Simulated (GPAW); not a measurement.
# Cr3PtN (Pm-3m) in GPAW: convergence with density grid spacing (A)

Aim: find how far density grid spacing (A) must go before the results for Cr3PtN settle, at PBE. This setting moves, with any that are tied to it; all else stays.

All numbers are computed with GPAW 26.7.0; they aren't measurements. Logs are shortened: lines on timing, memory, paths and dates and some standing lists are left out, and cuts for length are marked. The log counts tension as positive stress, the text compression.

## (1) The structure

It takes space group Pm-3m (No. 221, cubic). The conventional cell has a = 3.913 Å, b = 3.913 Å, c = 3.913 Å, α = 90.00°, β = 90.00°, γ = 90.00°. Around Pt (site symmetry m-3m) lie 12 Cr at 2.77 Å. Cr (site symmetry 4/mmm) is surrounded by 2 N at 1.96 Å. N (site symmetry m-3m) is surrounded by 6 Cr at 1.96 Å.

The cell comes from a database or a generator and needn't be the stable form of this composition.

## (2) With density grid spacing (A) 0.24

Input file run.py:

```python
from ase.dft.bandgap import bandgap
from ase.io import read, write
from ase.units import GPa
from gpaw import GPAW, PW

atoms = read('POSCAR')
atoms.set_initial_magnetic_moments([0.0, 3.0, 3.0, 3.0, 0.0])

calc = GPAW(mode=PW(800),
            h=0.24,
            xc='PBE',
            kpts={'size': (4, 4, 4), 'gamma': True},
            occupations={'name': 'fermi-dirac', 'width': 0.05},
            nbands=40,
            convergence={'density': 1e-05, 'energy': 1e-05},
            maxiter=100,
            txt='gpaw.txt')
atoms.calc = calc
energy = atoms.get_potential_energy()
forces = atoms.get_forces()
stress = atoms.get_stress()
calc.write('gs.gpw')
write('result.traj', atoms)
print(f'Energy: {energy:.6f} eV')
print('Forces (eV/A):')
print(forces.round(4))
print('Stress (GPa):', (stress / GPa).round(3))
print('Moments:', calc.get_magnetic_moments().round(3))
print('Fermi level:', round(calc.get_fermi_level(), 4), 'eV')
print(f'Gap: {bandgap(calc)[0]:.4f} eV, direct: {bandgap(calc, direct=True)[0]:.4f} eV')
```

Input file POSCAR:

```
Cr3PtN
1.0
    3.9133829233      0.0000000000      0.0000000000
    0.0000000000      3.9133829233      0.0000000000
    0.0000000000      0.0000000000      3.9133829233
Pt Cr N
1 3 1
Direct
    0.0000000000      0.0000000000      0.0000000000
    0.5000000000      0.5000000000      0.0000000000
    0.0000000000      0.5000000000      0.5000000000
    0.5000000000      0.0000000000      0.5000000000
    0.5000000000      0.5000000000      0.5000000000
```

Potentials or basis: GPAW PAW data sets (gpaw-data 1.2.1), pw.

On the command line:

```console
$ OMP_NUM_THREADS=1 python run.py
```

It took 5.5 min on 1 thread of Arm Neoverse V1, shared host; peak memory 0.2 GiB.

The calculation stopped without meeting its thresholds.

## (3) With density grid spacing (A) 0.2

Edit run.py of step 2 so:

```diff
@@ -9,3 +9,3 @@
 calc = GPAW(mode=PW(800),
-            h=0.24,
+            h=0.2,
             xc='PBE',
```

POSCAR is that of step 2.

Potentials or basis: GPAW PAW data sets (gpaw-data 1.2.1), pw.

On the command line:

```console
$ OMP_NUM_THREADS=1 python run.py
```

Run time: 85 s. Hardware: 1 thread of Arm Neoverse V1, shared host; peak memory 0.21 GiB.

What came out:

* Free energy: -44.4453 eV
* Pressure: -13.1 GPa
* Band gap on the k mesh: none (metal or under the smearing width)
* Net moment: 1.12 μB per cell
* Site moments: Pt +0.00; Cr +0.36; N -0.01 μB

## (4) With density grid spacing (A) 0.17

Edit run.py of step 3 so:

```diff
@@ -9,3 +9,3 @@
 calc = GPAW(mode=PW(800),
-            h=0.2,
+            h=0.17,
             xc='PBE',
```

POSCAR is that of step 3.

On the command line:

```console
$ OMP_NUM_THREADS=1 python run.py
```

It took 2 min on 1 thread of Arm Neoverse V1, shared host; peak memory 0.22 GiB.

Results:

```yaml
Free_energy: -44.4388 eV
Pressure: -13.0 GPa
Band_gap_on_the_k_mesh: none (metal or under the smearing width)
Net_moment: 1.12 μB per cell
Site_moments: Pt +0.00; Cr +0.36; N -0.01 μB
```

## (5) With density grid spacing (A) 0.15

Edit run.py of step 4 so:

```diff
@@ -9,3 +9,3 @@
 calc = GPAW(mode=PW(800),
-            h=0.17,
+            h=0.15,
             xc='PBE',
```

POSCAR is that of step 4.

On the command line:

```console
$ OMP_NUM_THREADS=1 python run.py
```

It took 2.4 min on 1 thread of Arm Neoverse V1, shared host; peak memory 0.24 GiB.

Results (log left out):

```
Free energy            : -44.4379 eV
Pressure               : -13.0 GPa
Band gap on the k mesh : none (metal or under the smearing width)
Net moment             : 1.12 μB per cell
Site moments           : Pt +0.00; Cr +0.36; N -0.01 μB
```

## (6) With density grid spacing (A) 0.13

Edit run.py of step 5 so:

```diff
@@ -9,3 +9,3 @@
 calc = GPAW(mode=PW(800),
-            h=0.15,
+            h=0.13,
             xc='PBE',
```

POSCAR is that of step 5.

Potentials or basis: GPAW PAW data sets (gpaw-data 1.2.1), pw.

On the command line:

```console
$ OMP_NUM_THREADS=1 python run.py
```

It took 2.5 min on 1 thread of Arm Neoverse V1, shared host; peak memory 0.29 GiB.

The run converged. Its results:

| Item | Value |
| --- | --- |
| Free energy | -44.4382 eV |
| Pressure | -13.0 GPa |
| Band gap on the k mesh | none (metal or under the smearing width) |
| Net moment | 1.12 μB per cell |
| Site moments | Pt +0.00; Cr +0.36; N -0.01 μB |

## (7) With density grid spacing (A) 0.11

Edit run.py of step 6 so:

```diff
@@ -9,3 +9,3 @@
 calc = GPAW(mode=PW(800),
-            h=0.13,
+            h=0.11,
             xc='PBE',
```

POSCAR is that of step 6.

On the command line:

```console
$ OMP_NUM_THREADS=1 python run.py
```

It took 4.2 min on 1 thread of Arm Neoverse V1, shared host; peak memory 0.33 GiB.

It converged, with:

```yaml
Free_energy: -44.4383 eV
Pressure: -13.0 GPa
Band_gap_on_the_k_mesh: none (metal or under the smearing width)
Net_moment: 1.12 μB per cell
Site_moments: Pt +0.00; Cr +0.36; N -0.01 μB
```

## (8) With density grid spacing (A) 0.09

Edit run.py of step 7 so:

```diff
@@ -9,3 +9,3 @@
 calc = GPAW(mode=PW(800),
-            h=0.11,
+            h=0.09,
             xc='PBE',
```

POSCAR is that of step 7.

Potentials or basis: GPAW PAW data sets (gpaw-data 1.2.1), pw.

On the command line:

```console
$ OMP_NUM_THREADS=1 python run.py
```

gpaw.txt:

```text
__  _  _
 | _ |_)|_||  |
 |__||  | ||/\| - 26.7.0

Input parameters:
  mode=PW(ecut=800.0),
  convergence={'density': 1e-05, 'energy': 1e-05},
  h=0.09,
  kpts=MonkhorstPack(size=(4, 4, 4), gamma=True),
  maxiter=100,
  nbands=40,
  occupations=Occupations(name='fermi-dirac', width=0.05),
  xc=XC(name='PBE')

Diagonalizing LCAO Hamiltonian
Converting LCAO to pw mode
   .---------.
  /|         |
 * |         |
 | |         |
 |Cr   N     |
 | .--Cr-----.
 |/    Cr   /
 Pt--------*

Atoms  # Å, Bohr magnetons
|   | symbol |        x |        y |        z |    initial magnetic moments |
|---|--------|----------|----------|----------|-----------------------------|
| 0 |     Pt | 0.000000 | 0.000000 | 0.000000 | ( 0.0000,  0.0000,  0.0000) |
| 1 |     Cr | 1.956691 | 1.956691 | 0.000000 | ( 0.0000,  0.0000,  3.0000) |
| 2 |     Cr | 0.000000 | 1.956691 | 1.956691 | ( 0.0000,  0.0000,  3.0000) |
| 3 |     Cr | 1.956691 | 0.000000 | 1.956691 | ( 0.0000,  0.0000,  3.0000) |
| 4 |      N | 1.956691 | 1.956691 | 1.956691 | ( 0.0000,  0.0000,  0.0000) |

Unit cell  # Å
| periodic |        x |        y |        z |  lengths |    angles |
|----------|----------|----------|----------|----------|-----------|
|      yes | 3.913383 | 0.000000 | 0.000000 | 3.913383 | 90.000000 |
|      yes | 0.000000 | 3.913383 | 0.000000 | 3.913383 | 90.000000 |
|      yes | 0.000000 | 0.000000 | 3.913383 | 3.913383 | 90.000000 |

Number of symmetries: 48
Symmetry operations  # r_c * U_cc + t_c -> r_c
|    | kind |            matrix            |
|----|------|------------------------------|
|  0 |  E   |  1, 0, 0,  0, 1, 0,  0, 0, 1 |
|  1 |  σ   |  1, 0, 0,  0, 1, 0,  0, 0,-1 |
|  2 |  σ   |  1, 0, 0,  0, 0, 1,  0, 1, 0 |
|  3 |  C4  |  1, 0, 0,  0, 0, 1,  0,-1, 0 |
|  4 |  C4  |  1, 0, 0,  0, 0,-1,  0, 1, 0 |
|  5 |  σ   |  1, 0, 0,  0, 0,-1,  0,-1, 0 |
|  6 |  σ   |  1, 0, 0,  0,-1, 0,  0, 0, 1 |
|  7 |  C2  |  1, 0, 0,  0,-1, 0,  0, 0,-1 |
|  8 |  σ   |  0, 1, 0,  1, 0, 0,  0, 0, 1 |
|  9 |  C2  |  0, 1, 0,  1, 0, 0,  0, 0,-1 |
| 10 |  C3  |  0, 1, 0,  0, 0, 1,  1, 0, 0 |
| 11 |  S6  |  0, 1, 0,  0, 0, 1, -1, 0, 0 |
| 12 |  S6  |  0, 1, 0,  0, 0,-1,  1, 0, 0 |
| 13 |  C3  |  0, 1, 0,  0, 0,-1, -1, 0, 0 |
| 14 |  C4  |  0, 1, 0, -1, 0, 0,  0, 0, 1 |
| 15 |  S4  |  0, 1, 0, -1, 0, 0,  0, 0,-1 |
| 16 |  C3  |  0, 0, 1,  1, 0, 0,  0, 1, 0 |
| 17 |  S6  |  0, 0, 1,  1, 0, 0,  0,-1, 0 |
| 18 |  σ   |  0, 0, 1,  0, 1, 0,  1, 0, 0 |
| 19 |  C4  |  0, 0, 1,  0, 1, 0, -1, 0, 0 |
| 20 |  C2  |  0, 0, 1,  0,-1, 0,  1, 0, 0 |
| 21 |  S4  |  0, 0, 1,  0,-1, 0, -1, 0, 0 |
| 22 |  S6  |  0, 0, 1, -1, 0, 0,  0, 1, 0 |
| 23 |  C3  |  0, 0, 1, -1, 0, 0,  0,-1, 0 |
| 24 |  S6  |  0, 0,-1,  1, 0, 0,  0, 1, 0 |
| 25 |  C3  |  0, 0,-1,  1, 0, 0,  0,-1, 0 |
| 26 |  C4  |  0, 0,-1,  0, 1, 0,  1, 0, 0 |
| 27 |  σ   |  0, 0,-1,  0, 1, 0, -1, 0, 0 |
| 28 |  S4  |  0, 0,-1,  0,-1, 0,  1, 0, 0 |
| 29 |  C2  |  0, 0,-1,  0,-1, 0, -1, 0, 0 |
| 30 |  C3  |  0, 0,-1, -1, 0, 0,  0, 1, 0 |
| 31 |  S6  |  0, 0,-1, -1, 0, 0,  0,-1, 0 |
| 32 |  C4  |  0,-1, 0,  1, 0, 0,  0, 0, 1 |
| 33 |  S4  |  0,-1, 0,  1, 0, 0,  0, 0,-1 |
| 34 |  S6  |  0,-1, 0,  0, 0, 1,  1, 0, 0 |
| 35 |  C3  |  0,-1, 0,  0, 0, 1, -1, 0, 0 |
| 36 |  C3  |  0,-1, 0,  0, 0,-1,  1, 0, 0 |
| 37 |  S6  |  0,-1, 0,  0, 0,-1, -1, 0, 0 |
| 38 |  σ   |  0,-1, 0, -1, 0, 0,  0, 0, 1 |
| 39 |  C2  |  0,-1, 0, -1, 0, 0,  0, 0,-1 |
| 40 |  σ   | -1, 0, 0,  0, 1, 0,  0, 0, 1 |
| 41 |  C2  | -1, 0, 0,  0, 1, 0,  0, 0,-1 |
| 42 |  C2  | -1, 0, 0,  0, 0, 1,  0, 1, 0 |
| 43 |  S4  | -1, 0, 0,  0, 0, 1,  0,-1, 0 |
| 44 |  S4  | -1, 0, 0,  0, 0,-1,  0, 1, 0 |
| 45 |  C2  | -1, 0, 0,  0, 0,-1,  0,-1, 0 |
| 46 |  C2  | -1, 0, 0,  0,-1, 0,  0, 0, 1 |
| 47 |  i   | -1, 0, 0,  0,-1, 0,  0, 0,-1 |

BZ-sampling:
  Number of BZ points: 64
  Number of IBZ points: 10

  Monkhorst-Pack size: [4, 4, 4]
  Monkhorst-Pack shift: [0.125, 0.125, 0.125]

K-points  # in reciprocal-cell coordinates
[... 83 lines left out ...]
    |    d |        |      24.299 |    1.111 |

    Using partial waves for Cr as LCAO basis

  N:
    name:    Nitrogen
    Z:       7.0
    valence: 5
    core:    2
    charge:  0.0  # [|e|]
    compensation charges:
      type: gauss
      rc: 0.18  # [Å]
      lmax: 2
    cutoffs:
      filter: 1.11  # [Å]
      core: 0.96  # [Å]
    projectors
    | kind |    occ | energy [eV] | rcut [Å] |
    |------|--------|-------------|----------|
    |   2s |  2.000 |     -18.583 |    0.603 |
    |   2p |  3.000 |      -7.089 |    0.529 |
    |    s |        |       8.629 |    0.603 |
    |    p |        |      20.123 |    0.529 |
    |    d |        |       0.000 |    0.577 |

    Using partial waves for N as LCAO basis

Reference energy: -587604.216621  # eV

eigensolver:
  PPCG
  Converge bands: occupied
  niter=2

density mixing:
  MSR1-Mixer
  Pratt-step length: 0.05
  Maximum mixing coefficient: 0.75
  Old densities: 10
  SVD Regularization: 0.005
  Good broyden scale: 1.0
  Trust region scale: 1.0
  Backstep threshold: 4.0
  History deletion threshold: 6.0
  Fourier metric: weight=20.0, sigma=0.015

occupation numbers:
  Fermi-Dirac:
    width: 0.0500  # eV

poisson solver:
  ecut: 6400.0  # eV

xc functional:
  name: PBE with 2 nearest neighbor stencil

convergence criteria:
- Maximum integral of absolute [dens]ity change: 1e-05 electrons / valence electron
- Maximum [total energy] change in last 3 cyles: 1e-05 eV / valence electron
- Maximum integral of absolute [eigenst]ate change: 4e-08 eV^2 / valence electron
maximum number of iterations: 100

SCF iterations
|iter     | |      energy | eigst |  dens |  magmom |
|---------|-|-------------|-------|-------|---------|
|iter:   1| |  -50.185366 | +0.20 |       |  +8.9678|
|iter:   2| |  -45.440545 | -1.26 | -0.56 |  +8.7819|
|iter:   3| |  -44.271736 | -1.91 | -0.81 |  +8.4841|
|iter:   4| |  -43.899423 | -1.66 | -0.89 |  +7.7027|
|iter:   5| |  -43.970702 | -2.81 | -1.08 |  +7.2426|
|iter:   6| |  -44.130971 | -2.57 | -1.17 |  +6.2471|
|iter:   7| |  -44.258169 | -2.58 | -1.39 |  +5.0264|
|iter:   8| |  -44.300833 | -2.67 | -1.70 |  +3.8926|
|iter:   9| |  -44.329019 | -2.82 | -1.62 |  +2.6374|
|iter:  10| |  -44.382435 | -2.59 | -1.58 |  +3.0299|
|iter:  11| |  -44.386773 | -3.40 | -1.99 |  +2.7383|
|iter:  12| |  -44.392568 | -3.29 | -2.23 |  +2.2738|
|iter:  13| |  -44.394254 | -3.69 | -2.22 |  +2.1925|
|iter:  14| |  -44.396790 | -3.75 | -2.47 |  +1.9193|
|iter:  15| |  -44.403055 | -3.63 | -2.49 |  +1.5587|
|iter:  16| |  -44.409751 | -3.38 | -2.45 |  +1.0357|
|iter:  17| |  -44.405688 | -3.58 | -2.47 |  +1.4647|
|iter:  18| |  -44.405447 | -4.89 | -2.55 |  +1.5049|
|iter:  19| |  -44.409486 | -4.01 | -2.52 |  +1.2947|
|iter:  20| |  -44.411555 | -3.98 | -2.71 |  +1.0662|
|iter:  21| |  -44.410798 | -4.43 | -2.80 |  +1.2052|
|iter:  22| |  -44.411363 | -4.64 | -3.04 |  +1.0861|
|iter:  23| |  -44.411325 | -5.60 | -3.32 |  +1.1284|
|iter:  24| |  -44.411411c| -5.70 | -3.85 |  +1.1005|
|iter:  25| |  -44.411408c| -6.47 | -3.65 |  +1.1157|
|iter:  26| |  -44.411425c| -6.92 | -4.27 |  +1.1170|
|iter:  27| |  -44.411425c| -7.78c| -4.80 |  +1.1170|
|iter:  28| |  -44.411425c| -8.10c| -5.03c|  +1.1165|

Converged in 28 steps
Energy contributions relative to reference atoms: (reference = -587604.216621)

Energy contributions:
  Kinetic:         -73.484589
  Coulomb:          47.992343
  Zero:              0.359504
  External:          0.000000
  Xc:              -19.251662
  Entropy:          -0.054042
  Spinorbit:         0.000000
  ----------------------------
  Free energy:     -44.438446
  Extrapolated:    -44.411425

dipole moment: (-23.180939, -23.180939, -23.180939)  # |e|*Ang

Total magnetic moment: (0.000000, 0.000000, 1.116524)

Local magnetic moments
|        x |        y |         z |
|----------|----------|-----------|
| 0.000000 | 0.000000 |  0.004756 |  # Pt   0
| 0.000000 | 0.000000 |  0.356931 |  # Cr   1
| 0.000000 | 0.000000 |  0.356931 |  # Cr   2
| 0.000000 | 0.000000 |  0.356931 |  # Cr   3
| 0.000000 | 0.000000 | -0.013433 |  # N    4

Fermi level: 10.530
Eigenvalues  # (at kpt = [0.000, 0.000, 0.000])
| band index |      eig [eV] | occ [0-1] |      eig [eV] | occ [0-1] |
|------------|---------------|-----------|---------------|-----------|
|          0 |       -42.391 |     1.000 |       -42.379 |     1.000 |
|        ... |               |           |               |           |
|          9 |         6.108 |     1.000 |         6.120 |     1.000 |
|         10 |         6.127 |     1.000 |         6.204 |     1.000 |
|         11 |         6.127 |     1.000 |         6.204 |     1.000 |
|         12 |         6.127 |     1.000 |         6.204 |     1.000 |
|         13 |         8.822 |     1.000 |         9.044 |     1.000 |
|         14 |         8.822 |     1.000 |         9.044 |     1.000 |
[... 8 lines left out ...]
|         23 |        11.692 |     0.000 |        12.125 |     0.000 |
|         24 |        11.804 |     0.000 |        12.125 |     0.000 |
|        ... |               |           |               |           |
|         39 |        22.896 |     0.000 |        22.967 |     0.000 |

No gap
No difference between direct/indirect transitions

Forces  # eV/Ang
|        x |        y |        z |
|----------|----------|----------|
| -0.00000 | -0.00000 | -0.00000 |  # Pt   0
|  0.00000 |  0.00000 |  0.00000 |  # Cr   1
|  0.00000 |  0.00000 |  0.00000 |  # Cr   2
|  0.00000 |  0.00000 |  0.00000 |  # Cr   3
|  0.00000 |  0.00000 |  0.00000 |  # N    4

Stress tensor  # eV/Ang^3
|        x |        y |        z |
|----------|----------|----------|
| 0.081283 | 0.000000 | 0.000000 |
| 0.000000 | 0.081283 | 0.000000 |
| 0.000000 | 0.000000 | 0.081283 |

# Writing to gs.gpw (mode='')
```

Run time: 7.6 min. Hardware: 1 thread of Arm Neoverse V1, shared host; peak memory 0.51 GiB.

What came out:

```yaml
Free_energy: -44.4384 eV
Pressure: -13.0 GPa
Band_gap_on_the_k_mesh: none (metal or under the smearing width)
Net_moment: 1.12 μB per cell
Site_moments: Pt +0.00; Cr +0.36; N -0.01 μB
```

## (9) The series at a glance

| density grid spacing (A) | energy less the tightest run, at zero smearing (meV/atom) | pressure (GPa) | SCF cycles | CPU time (s) | peak memory (GiB) |
| --- | --- | --- | --- | --- | --- |
| 0.24 | not converged | - | - | - | - |
| 0.2 | -1.37 | -13.07 | 28 | 85 | 0.21 |
| 0.17 | -0.07 | -13.02 | 28 | 120 | 0.22 |
| 0.15 | 0.11 | -13.02 | 28 | 150 | 0.24 |
| 0.13 | 0.04 | -13.02 | 28 | 150 | 0.29 |
| 0.11 | 0.02 | -13.02 | 28 | 250 | 0.33 |
| 0.09 | 0.00 | -13.02 | 28 | 450 | 0.51 |

Against the tightest run, the energy stays within 1 meV/atom from 0.17 on; the pressure stays within 0.1 GPa from 0.2 on. The tightest run that finished is the yardstick and may itself not be fully converged.

Caveats: all runs use coarse meshes; only a ferromagnetic start was run, and an antiferromagnetic order may lie lower in energy.
